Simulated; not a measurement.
A plane-wave DFT run (scalar-relativistic PAW potentials unless the input names others): input and command.

```yaml
crystal:
  lattice:
    - [2.9004352002, 0.0, 0.0]
    - [-1.4502176001, 5.2332195201, 0.0]
    - [0.0, 0.0, 25.6506958495]
  atoms:
    - { symbol: Ti, position: [0.4822974766, 0.9700784807, 0.3249545291] }
    - { symbol: Ti, position: [0.7567523374, 0.5149870631, 0.3394224207] }
    - { symbol: Ti, position: [0.0894622732, 0.1836437494, 0.405988625] }
    - { symbol: Ti, position: [0.3627793016, 0.7250412507, 0.4207921949] }
    - { symbol: Ti, position: [0.7105466607, 0.4220527504, 0.4934360469] }
    - { symbol: Ti, position: [-0.0193973521, -0.039754908, 0.5065644159] }
    - { symbol: Ti, position: [0.3283708368, 0.6572579823, 0.5792083331] }
    - { symbol: Ti, position: [0.6016846656, 0.198650228, 0.5940112036] }
    - { symbol: Ti, position: [0.9343952578, 0.8673083791, 0.6605775033] }
    - { symbol: Ti, position: [0.208847679, 0.4122132971, 0.6750447276] }
basis:
  ecutwfc: "200 eV"
kpoints:
  mp_grid: { grid: [12, 7, 1] }
hamiltonian:
  xc: pbesol
scf:
  occupations: { method: gaussian, width: 0.1 }
  lower_state_search: light
output:
  forces: true
  eigenvalues: true
efield:
  axis: 3
  dipole_correction: true
  ramp_width: 0.04
```

```bash
dft run input.yaml --threads 1 --pin off --max-ram 2560MiB --backend cpu --events-out ev --progress --plain --runs-dir out
```

Abridged log:
```
Warning: basis.ecutwfc = 200 eV is below the records' recommended 420 eV, and the density's cutoff is lower with it unless basis.ecutrho_ratio is high enough to keep the records' density cutoff: compare with a run at a higher cutoff
Basis set: ecut = 200 eV, 2529 PW (Γ), exchange–correlation on 30×54×240 points (8 copies of the dense FFT grid, shifted against one another)
Bands: 72, of which v1, the nominal top of the filled ones, is band 60 counted from 1 (59 counted from 0)
Symmetry: 1 space group operations
k-points: 43 of 84 (time reversal used)
SCF iter   1: F=—  HF=-24686.092106 eV  |F-HF|=—  |Δ(HF+E_count)|=         —  Δρ=6.31e-2  dr2=1.15e1  ethr=1.77e-3  p= 0.000 e·Å  D=-4.22e-7 V/Å  ΔV_dip=0.00 eV  dr2_dipole=4.14e-9  V_vac-E_F(+/−)=3.45/3.45 eV  ⟨swp⟩=9.3  Hψ=14440  notcnv=0
efield: sawtooth ramp at fractional position 0.9800 (placed from the atoms, in the widest stretch of the axis that holds none; the zero of the levels goes with the place), width 0.0400; the density the first Hamiltonian is built on has a dipole p =  0.000 e·Å; the dipole correction subtracts the counter field D = -4.22e-7 V/Å, which shifts the + side's vacuum level by +0.00 eV against the − side's; the planar-averaged density in the ramp window peaks in size at 1.0e-4 e/Å³
SCF iter   2: F=—  HF=-24683.906444 eV  |F-HF|=—  |Δ(HF+E_count)|=    2.19e0  Δρ=5.60e-2  dr2=1.29e1  ethr=1.77e-3  p= 0.000 e·Å  D=-4.47e-5 V/Å  ΔV_dip=0.00 eV  dr2_dipole=1.75e-5  V_vac-E_F(+/−)=4.72/4.72 eV  ⟨swp⟩=4.5  Hψ=8092  notcnv=0  defer=106
SCF iter   3: F=—  HF=-24680.347700 eV  |F-HF|=—  |Δ(HF+E_count)|=    3.56e0  Δρ=3.90e-3  dr2=1.02e-1  ethr=1.77e-3  p= 0.000 e·Å  D=-2.57e-5 V/Å  ΔV_dip=0.00 eV  dr2_dipole=5.87e-7  V_vac-E_F(+/−)=4.40/4.40 eV  ⟨swp⟩=3.3  Hψ=7038  notcnv=0  defer=90
SCF iter   4: F=—  HF=-24680.334401 eV  |F-HF|=—  |Δ(HF+E_count)|=   1.33e-2  Δρ=1.76e-3  dr2=1.94e-2  ethr=8.47e-5  p=0.000 e·Å  D=2.01e-5 V/Å  ΔV_dip= 0.00 eV  dr2_dipole=5.59e-6  V_vac-E_F(+/−)=4.39/4.39 eV  ⟨swp⟩=3.0  Hψ=4488  notcnv=0  defer=79
SCF iter   5: F=—  HF=-24680.333300 eV  |F-HF|=—  |Δ(HF+E_count)|=   1.10e-3  Δρ=5.01e-4  dr2=2.70e-3  ethr=1.62e-5  p=0.000 e·Å  D=8.44e-6 V/Å  ΔV_dip= 0.00 eV  dr2_dipole=8.23e-9  V_vac-E_F(+/−)=4.38/4.39 eV  ⟨swp⟩=3.5  Hψ=6150  notcnv=0  defer=79
SCF iter   6: F=—  HF=-24680.332910 eV  |F-HF|=—  |Δ(HF+E_count)|=   3.90e-4  Δρ=2.21e-4  dr2=5.91e-4  ethr=2.25e-6  p=0.000 e·Å  D=3.98e-6 V/Å  ΔV_dip= 0.00 eV  dr2_dipole=8.56e-9  V_vac-E_F(+/−)=4.36/4.37 eV  ⟨swp⟩=2.2  Hψ=3920  notcnv=0  defer=79
SCF iter   7: F=—  HF=-24680.332915 eV  |F-HF|=—  |Δ(HF+E_count)|=   4.94e-6  Δρ=7.90e-5  dr2=1.10e-4  ethr=4.92e-7  p=0.000 e·Å  D=9.11e-6 V/Å  ΔV_dip= 0.00 eV  dr2_dipole=9.86e-9  V_vac-E_F(+/−)=4.35/4.35 eV  ⟨swp⟩=2.0  Hψ=3647  notcnv=0  defer=79
SCF iter   8: F=—  HF=-24680.333004 eV  |F-HF|=—  |Δ(HF+E_count)|=   8.89e-5  Δρ=4.72e-5  dr2=3.03e-5  ethr=9.13e-8  p=0.000 e·Å  D=4.79e-7 V/Å  ΔV_dip= 0.00 eV  dr2_dipole=5.16e-10  V_vac-E_F(+/−)=4.33/4.33 eV  ⟨swp⟩=2.5  Hψ=5552  notcnv=0  defer=79
SCF iter   9: F=—  HF=-24680.332865 eV  |F-HF|=—  |Δ(HF+E_count)|=   1.38e-4  Δρ=1.68e-5  dr2=2.19e-6  ethr=2.52e-8  p=0.000 e·Å  D=3.24e-6 V/Å  ΔV_dip= 0.00 eV  dr2_dipole=9.64e-9  V_vac-E_F(+/−)=4.32/4.33 eV  ⟨swp⟩=2.3  Hψ=5190  notcnv=0  defer=79
SCF iter  10: F=—  HF=-24680.332865 eV  |F-HF|=—  |Δ(HF+E_count)|=   8.32e-7  Δρ=5.02e-6  dr2=2.38e-7  ethr=1.82e-9  p=0.000 e·Å  D=2.10e-7 V/Å  ΔV_dip= 0.00 eV  dr2_dipole=9.82e-9  V_vac-E_F(+/−)=4.32/4.33 eV  ⟨swp⟩=2.9  Hψ=5461  notcnv=0  defer=79
SCF iter  11: F=-24680.332864 eV  HF=-24680.332865 eV  |F-HF|=3.93e-8  |Δ(HF+E_count)|=   5.48e-8  Δρ=1.99e-6  dr2=3.64e-8  ethr=8.33e-11  p= 0.000 e·Å  D=-1.21e-7 V/Å  ΔV_dip=0.00 eV  dr2_dipole=7.05e-10  V_vac-E_F(+/−)=4.32/4.33 eV  ⟨swp⟩=16.6  Hψ=14902  notcnv=0
WARN: efield: at this solve's end the planar-averaged density reaches 1.10e-4 e/Å³ inside the ramp window [0.9410, 0.0590] (bound 1e-5 e/Å³), and -2.72e-5 e/Å³ on another of its planes; by the running means of the window's planes the mean density over a ramp is at most 6.57e-5 e/Å³, which is held to the bound (the quickstart, § The vacuum guard, A window that rings); the window's nearer edge stands 6.82 Å from this solve's nearest atom along the axis. Its work functions, free energy, forces, stress, dipole, levels and responses can be off, and this figure does not tell by how much. A short vac ...
SCF 1 converged in 11 iterations: F = -24680.332864 eV  dr2 = 3.64e-8
SCF converged after 11 iterations
Free energy (F): -24680.332864 eV
Harris-Foulkes:  -24680.332865 eV  (|F-HF|=3.93e-8)
Internal energy: -24680.251045 eV  (E = F + TS)
E sigma→0 (E₀):  -24680.291955 eV
Entropy (-TS):   -0.081819 eV (-8.182 meV/atom)
Fermi energy:    3.670986 eV
Dipole field:    D = -0.000026 V/Å  (p = -0.000055 e·Å, saw-weighted, corrected)
Work function:   Φ+ = 4.3240 eV (in doubt: plateau slope 1.3e-2 eV/Å)   Φ− = 4.3249 eV (in doubt: plateau slope 1.1e-2 eV/Å)
Levels:          The Fermi level and band energies are counted from a zero that moves with the ramp; work functions are not
Vacuum region:   at the solve's end the planar-averaged density reaches 1.10e-4 e/Å³ inside the ramp window [0.9410, 0.0590] (bound 1e-5 e/Å³), and -2.72e-5 e/Å³ on another of its planes; by the running means of the window's planes the mean density over a ramp is at most 6.57e-5 e/Å³, which is held to the bound (the quickstart, § The vacuum guard, A window that rings)
--- Forces (eV/Å), atoms counted from 1 ---
  atom   1  Ti     0.00336740     0.16662851    -0.81015783
  atom   2  Ti     0.00219770    -0.18459819    -0.73577965
  atom   3  Ti     0.00004894     0.05221501     0.13522001
  atom   4  Ti    -0.00413881    -0.02493740     0.00127566
  atom   5  Ti     0.00065427    -0.06057128    -0.01744160
  atom   6  Ti    -0.00065612     0.06053610     0.01735499
  atom   7  Ti     0.00414043     0.02483564    -0.00129770
  atom   8  Ti    -0.00004859    -0.05209830    -0.13517193
  atom   9  Ti    -0.00219777     0.18453799     0.73582068
  atom  10  Ti    -0.00336553    -0.16655777     0.81020546
```

Apart from outputs, empty bands and the relaxation, which only the reference makes, the input differs from a reference run on usual settings in basis.ecutwfc: 420 → "200 eV"; scf.lower_state_search: not typed → "light". The reference, at the same geometry, ended its own course with largest force 0.009 eV/Å, no gap on the mesh. This run converged in 11 SCF iterations with an energy at zero smearing 5.5 eV/atom above the reference's, largest force 0.827 eV/Å, no gap on the mesh. Its cutoff is looser than usual, and the result moved.

Time: 23 s on 1 thread of AMD EPYC 9R45 96-Core Processor (Zen 5) (shared host), peak memory 0.59 GiB.